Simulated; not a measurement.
# AlGaN2 under strain

Method: DFT PBE, scalar-relativistic, plane waves, PAW. (420 eV cutoff, 8×8×6 k-mesh, Gaussian smearing of 0.02 eV, no spin polarisation)

Reference structure (relaxed):

```xyz
4
Lattice="3.1683 0.0000 0.0000 0.0000 3.1683 0.0000 0.0000 0.0000 4.4631" Properties=species:S:1:pos:R:3 pbc="T T T"
Al    1.5841    1.5841    2.2316
Ga    0.0000    0.0000    0.0000
N     1.5841    0.0000    3.2950
N     0.0000    1.5841    1.1681
```

Deformation: uniaxial strain along a, with the lengths of b and c and the atoms relaxed and the angles held, all within the symmetry that the strain leaves. Energies are extrapolated to zero smearing. Gaps are Kohn–Sham gaps over the whole zone.

| strain (%) | ΔE (meV/atom) | a (Å) | b (Å) | c (Å) | gap (eV) |
| --- | --- | --- | --- | --- | --- |
| -6.0 | 41.0 | 2.978 | 3.152 | 4.608 | 2.44 |
| -4.0 | 17.5 | 3.042 | 3.157 | 4.562 | 2.54 |
| -2.0 | 4.2 | 3.105 | 3.162 | 4.514 | 2.61 |
| +0.0 | 0.0 | 3.168 | 3.168 | 4.463 | 2.65 |
| +2.0 | 3.9 | 3.232 | 3.175 | 4.410 | 2.53 |
| +4.0 | 14.9 | 3.295 | 3.182 | 4.353 | 2.42 |
| +6.0 | 32.0 | 3.358 | 3.190 | 4.294 | 2.30 |

(1) What stiffness (1/V) d²E/dε² at zero strain does a cubic fit over all points give?

(2) How does the free axis b answer a small strain?

(3) How fast does the gap move with strain on either side?

Results:

(1) A cubic fit gives (1/V) d²E/dε² = 290 GPa at zero strain (Young's modulus along this axis, angles held).

(2) Between the innermost points its strain is 0.10 times the applied one.

(3) 17 meV per percent on the compressed side and -56 meV per percent on the stretched side; it is direct at -2.0 %, indirect at zero and direct at +2.0 %.

Run times: 14 of the runs behind this (inputs of 4 atoms) needed 2 to 37 s of wall time each (median 8.3 s), on one thread of Intel Xeon 6975P-C (Granite Rapids). Among them: PBE single point, 2 s; PBE cell relaxation (6 runs), 26 to 37 s each. Launch command: `dft run input.yaml --threads 1 --pin off --max-ram 2560MiB --backend cpu --events-out ev --progress --plain --runs-dir out`. The times give a sense of scale, and aren't a controlled comparison. The hosts were shared, so the times are rough. The program was a development build.
